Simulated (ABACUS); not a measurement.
Crystal: MgO2.

```
Mg O
1.0
     4.82861    0.00000    0.00000
     0.00000    4.82861    0.00000
     0.00000    0.00000    4.82861
Mg O
4 8
Cartesian
  0.0000 0.0000 0.0000
  2.4143 0.0000 2.4143
  2.4143 2.4143 0.0000
  0.0000 2.4143 2.4143
  2.8461 4.3968 0.4318
  4.3968 0.4318 2.8461
  0.4318 2.8461 4.3968
  1.9825 1.9825 1.9825
  2.8461 2.8461 2.8461
  4.3968 1.9825 0.4318
  0.4318 4.3968 1.9825
  1.9825 0.4318 4.3968
```

The cell is a database's computed one.

```yaml
Program: ABACUS 3.10.1
Task: single point
Functional: PBE
Potentials_or_basis: PseudoDojo NC SR 0.4.1 PBE standard
Cutoff: 1143 eV
Density_cutoff: 4572 eV
Basis: plane waves
k_mesh: 6 × 6 × 6
Occupations: fermi-dirac, width 0.05 eV
Spin: no spin polarisation
```

On this cell: pressure 5.4 GPa; largest force 0.099 eV/Å; band gap on the k mesh 3.92 eV, indirect (least direct gap 4.04 eV).

The same run follows on a disturbed copy (atoms moved at random, drawn with an rms of 0.05 Å):

```
Mg O
1.0
     4.82861    0.00000    0.00000
     0.00000    4.82861    0.00000
     0.00000    0.00000    4.82861
Mg O
4 8
Direct
  0.99541 0.99090 0.99111
  0.49758 0.99055 0.49921
  0.49724 0.49242 0.99646
  0.00467 0.50354 0.49738
  0.59328 0.90265 0.08169
  0.90436 0.08847 0.58719
  0.09110 0.58749 0.91509
  0.42535 0.41095 0.39845
  0.58653 0.59499 0.59788
  0.90832 0.42357 0.09816
  0.09119 0.90241 0.41806
  0.41283 0.08459 0.90660
```

Problem. What changes?

Solution. The energy moves by +15.7 meV/atom; pressure 5.7 GPa; largest force 1.099 eV/Å; band gap on the k mesh 3.59 eV, indirect (least direct gap 3.69 eV).

Forces on the atoms (eV/Å):
```
Mg   0.226  0.451  0.436
Mg   0.120  0.428 -0.279
Mg   0.205  0.150 -0.015
Mg  -0.125 -0.426  0.334
O   -0.340  0.231  0.101
O    0.538 -0.125 -0.168
O    0.094  0.004 -0.352
O   -0.310  0.122  1.029
O    0.045 -0.789 -0.763
O    0.014 -0.780 -0.303
O   -0.354  0.751 -0.252
O   -0.113 -0.016  0.231
```

Stress tensor (GPa, compression positive):
```
 5.37  1.21 -0.24
 1.21  5.81 -1.73
-0.24 -1.73  5.90
```

A k mesh can miss the band edges.

Timing: of two timed runs behind this (PBE single point; inputs of 12 atoms), the shorter needed 73 s of wall time and the longer 5.1 min, on 4 MPI ranks of Intel Xeon Platinum 8488C (Sapphire Rapids). Launch command: `OMP_NUM_THREADS=1 mpirun -np 4 abacus > log`. The hosts were shared with other jobs, which can slow a run.
